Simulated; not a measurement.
TiNi under changes of volume

One of the cells (13.574 Å³/atom); the others are scaled copies at fixed shape and fractional positions:

```
Ni Ti
1.0
     2.79989    0.00000    0.00000
    -0.00131    4.17109    0.00000
    -0.45186   -0.00906    4.64906
Ni Ti
2 2
Cartesian
  -0.0221 1.0389 0.8278
  2.3688 3.1231 3.8213
  1.4496 3.1238 1.3404
  0.8971 1.0382 3.3086
```

The cell is a database's computed one.

* Program: an electronic-structure code
* Functional: PBEsol
* Potentials or basis: built-in PAW
* Cutoff: 420 eV (not typed: the program's choice for these potentials)
* k mesh: 10 × 7 × 6
* Occupations: fermi-dirac, width 0.05 eV
* Spin: collinear spin, ferromagnetic start
* Starting moments: [1.0, 1.0, 1.0, 1.0] μB

```csv
volume (Å³/atom),energy over the lowest point (meV/atom),pressure (GPa),largest force (eV/Å)
12.759,?,?,?
13.031,0.00,0.2,0.135
13.302,2.75,-3.3,0.198
13.574,11.11,-6.4,0.256
13.845,24.52,-9.2,0.308
14.117,42.44,-11.8,0.355
14.388,64.42,-14.0,0.397
```

Question: What does the run at 12.759 Å³/atom give?

Answer: Energy over the lowest point 3.52 meV/atom; pressure 4.1 GPa; largest force 0.079 eV/Å.

Worked out: A Birch-Murnaghan fit of order 3 (a polynomial in V^(-2/3)) to the other rows has its minimum at 13.04 Å³/atom with B0 = V·E''(V) = 176 GPa and B' = 4.2 at fixed shape and positions, which overstates the stiffness. It gives 3.49 meV/atom at 12.759 Å³/atom, against the run's 3.52, and -dE/dV = 4.0 GPa, against 4.1.

Energies are extrapolated to zero smearing.

Caveats: the PAW data sets come from PBE, with cores solved anew for the run's functional, which leaves a small shift of forces and pressure; the starting moments weren't kept.

Cost: 7 timed runs behind this (PBEsol single point; inputs of 4 atoms) took 44 to 59 s of wall time each (median 47 s), on one thread of Intel Xeon at 2.3 GHz. Launch command: `dft run input.yaml --threads 1 --pin off --max-ram 3584MiB --backend cpu --events-out ev --progress --plain --runs-dir out`. The hosts were shared with other jobs. The program was a development build.
